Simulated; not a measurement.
# InP (Fm-3m): a single-point run

Wanted: a converged single-point run for InP (Fm-3m), and a check of what comes out. The structure is shown as the input types it.

Program: an electronic-structure code. Level of theory: DFT PBE, scalar-relativistic, plane waves, PAW. These are calculated values, not measurements.

2 further runs of the same task are left out: 1 that didn't finish, 1 set aside as unsound or not needed. Runs told in other sessions of the task aren't counted.

**1. Starting point**

It takes space group Fm-3m (No. 225, cubic). Conventional cell: a = 5.540 Å, b = 5.540 Å, c = 5.540 Å, α = 90.00°, β = 90.00°, γ = 90.00°. Around In (site symmetry m-3m) lie 6 P at 2.77 Å. Around P (site symmetry m-3m) lie 6 In at 2.77 Å.

As a file:

```
In P
1.0
     0.00000    2.76995    2.76995
     2.76995    0.00000    2.76995
     2.76995    2.76995    0.00000
In P
1 1
Direct
  0.00000 0.00000 0.00000
  0.50000 0.50000 0.50000
```

**2. Running it**

File input.yaml:

```yaml
crystal:
  lattice:
    - [0.0, 2.769948146, 2.769948146]
    - [2.769948146, 0.0, 2.769948146]
    - [2.769948146, 2.769948146, 0.0]
  atoms:
    - { symbol: In, position: [0.0, 0.0, 0.0] }
    - { symbol: P, position: [0.5, 0.5, 0.5] }
basis:
  ecutwfc: 420
  ecutrho_ratio: 4
kpoints:
  mp_grid: { grid: [10, 10, 10] }
hamiltonian:
  xc: pbe
scf:
  occupations: { method: methfessel_paxton, width: 2.0 }
  max_iter: 80
output:
  forces: true
  stress: true
```

Launch:

```bash
$ dft run input.yaml --threads 2 --pin off --max-ram 2662MiB --backend cpu --events-out ev --progress --plain --runs-dir out
```

Q: Will this input give a usable result? If not, why, and what should change?

The run converged and reported no error. That alone doesn't make the input a sound one.

In the input, scf.occupations.method is methfessel_paxton; scf.occupations.width is 2.0. The width is far wider than usual, so occupations near the Fermi level are blurred and the entropy term grows.

To check: set scf.occupations.method to gaussian and scf.occupations.width to 0.05.

Run times: of two timed runs behind this (inputs of 2 atoms), the shorter took 1 s of wall time and the longer 1.1 s, on 2 threads of Arm Neoverse V1. Among them: PBE single point, 1 s. The hosts were shared, and the program was a development build.
